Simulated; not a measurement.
A plane-wave DFT run (scalar-relativistic PAW potentials unless the input names others): input and command.

```yaml
crystal:
  lattice:
    - [-1.7089437786, 1.7089437786, 5.7642489817]
    - [1.7089437786, -1.7089437786, 5.7642489817]
    - [1.7089437786, 1.7089437786, -5.7642489817]
  atoms:
    - { symbol: Nb, position: [0.7487445729, 0.7487445729, 0.0] }
    - { symbol: Nb, position: [0.4987445729, -0.0012554271, 0.5] }
    - { symbol: As, position: [0.1672554271, 0.1672554271, 0.0] }
    - { symbol: As, position: [0.9172554271, 0.4172554271, 0.5] }
basis:
  ecutwfc: "80 eV"
kpoints:
  mp_grid: { grid: [18, 18, 18] }
hamiltonian:
  xc: lda
scf:
  occupations: { method: gaussian, width: 0.1 }
  max_iter: 75
output:
  forces: true
  eigenvalues: true
  stress: true
```

```bash
dft run input.yaml --threads 2 --pin off --max-ram 5120MiB --backend cpu --events-out ev --progress --plain --runs-dir out
```

Abridged log:
```
Pseudopotentials: kind: paw
Pseudopotential: Nb, paw, valence charge 13, recommended cutoff 420 eV (normal)
Pseudopotential: As, paw, valence charge 15, recommended cutoff 420 eV (normal)
Functional definition: SPW92
Crystal: 4 atoms, lattice volume = 67.338 Å³
Basis set: ecut = 80 eV, 121 PW (Γ), FFT grids on a1+a3, a2+a3, a3
Bands: 34, of which v1, the nominal top of the filled ones, is band 28 counted from 1 (27 counted from 0)
Symmetry: 8 space group operations
Space group: I41md (ITA 109), of the structure as read, at distance tolerance 4.1e-5 Å
k-points: 480 of 5832 (time reversal used)
Initial density: superposition of atomic densities (neutral atoms: chi_scale 0, normalization atom), corrected by the library's trained network
Initial wavefunctions: pseudopotential atomic-orbital guess
Functional: x = slater, c = lda
SCF iter   1: F=—  HF=-17955.793924 eV  |F-HF|=—  |Δ(HF+E_count)|=         —  Δρ=7.54e-1  dr2=2.46e2  ethr=1.77e-3  ⟨swp⟩=1.0  Hψ=52681  notcnv=0
SCF iter   2: F=—  HF=-17738.619722 eV  |F-HF|=—  |Δ(HF+E_count)|=    2.17e2  Δρ=4.48e-1  dr2=8.69e1  ethr=1.77e-3  ⟨swp⟩=3.5  Hψ=42999  notcnv=0  defer=703
SCF iter   3: F=—  HF=-17657.689682 eV  |F-HF|=—  |Δ(HF+E_count)|=    8.09e1  Δρ=1.04e-1  dr2=8.04e0  ethr=1.77e-3  ⟨swp⟩=4.0  Hψ=40583  notcnv=0  defer=721
SCF iter   4: F=—  HF=-17652.411209 eV  |F-HF|=—  |Δ(HF+E_count)|=    5.28e0  Δρ=2.09e-2  dr2=2.75e-1  ethr=1.77e-3  ⟨swp⟩=3.4  Hψ=34764  notcnv=0  defer=717
SCF iter   5: F=—  HF=-17652.270071 eV  |F-HF|=—  |Δ(HF+E_count)|=   1.41e-1  Δρ=3.02e-3  dr2=8.46e-3  ethr=4.91e-4  ⟨swp⟩=2.9  Hψ=29748  notcnv=0  defer=684
SCF iter   6: F=—  HF=-17652.267385 eV  |F-HF|=—  |Δ(HF+E_count)|=   2.69e-3  Δρ=9.61e-4  dr2=8.90e-4  ethr=1.51e-5  ⟨swp⟩=2.0  Hψ=20648  notcnv=0  defer=684
SCF iter   7: F=—  HF=-17652.267162 eV  |F-HF|=—  |Δ(HF+E_count)|=   2.23e-4  Δρ=1.89e-4  dr2=2.97e-5  ethr=1.59e-6  ⟨swp⟩=2.0  Hψ=19089  notcnv=0  defer=684
SCF iter   8: F=—  HF=-17652.267151 eV  |F-HF|=—  |Δ(HF+E_count)|=   1.12e-5  Δρ=3.33e-5  dr2=8.52e-7  ethr=5.31e-8  ⟨swp⟩=2.0  Hψ=19769  notcnv=0  defer=684
SCF iter   9: F=-17652.267151 eV  HF=-17652.267151 eV  |F-HF|=1.34e-8  |Δ(HF+E_count)|=   2.67e-7  Δρ=6.02e-6  dr2=2.48e-8  ethr=1.79e-10  ⟨swp⟩=10.5  Hψ=67846  notcnv=0
SCF 1 converged in 9 iterations: F = -17652.267151 eV  dr2 = 2.48e-8
SCF converged after 9 iterations
Free energy (F): -17652.267151 eV
Harris-Foulkes:  -17652.267151 eV  (|F-HF|=1.34e-8)
Internal energy: -17652.262142 eV  (E = F + TS)
E sigma→0 (E₀):  -17652.264646 eV
Entropy (-TS):   -0.005009 eV (-1.252 meV/atom)
Fermi energy:    18.856765 eV
--- Forces (eV/Å), atoms counted from 1 ---
  atom   1  Nb     0.00000000     0.00000000    -0.24421024
  atom   2  Nb     0.00000000     0.00000000    -0.24421024
  atom   3  As     0.00000000     0.00000000     0.23289841
  atom   4  As     0.00000000     0.00000000     0.23289841
--- Stress (GPa, compression-positive) ---
      186.044919       0.000000       0.000000
        0.000000     186.044919       0.000000
        0.000000       0.000000     142.684957
  P = ⅓ Tr σ = 171.5916 GPa (1715.916 kbar)
```

Problem. Find the fault.

Solution. The fault is a cutoff far too low (basis.ecutwfc: 420 → "80 eV", the first being the value of the sound run). Setting it back cures it. The log, from which this was withheld above, says: «Warning: basis.ecutwfc = 80 eV is below the records' recommended 420 eV, and the density's cutoff is lower with it unless basis.ecutrho_ratio is high enough to keep the records' density cutoff: compare with a run at a higher cutoff» The run converged all the same, with an energy at zero smearing 195.8 eV/atom above the reference's, pressure 171.59 GPa, largest force 0.244 eV/Å, no gap on the mesh, so convergence alone doesn't show that an input is right. A reference run on usual settings, whose relaxation ended at this geometry, converged, and the end of its own relaxation has pressure -0.02 GPa, largest force 0.002 eV/Å, no gap on the mesh.

Time: 6.1 s on 2 threads of Intel(R) Xeon(R) 6975P-C (Granite Rapids), with other jobs on the host, peak memory 0.49 GiB.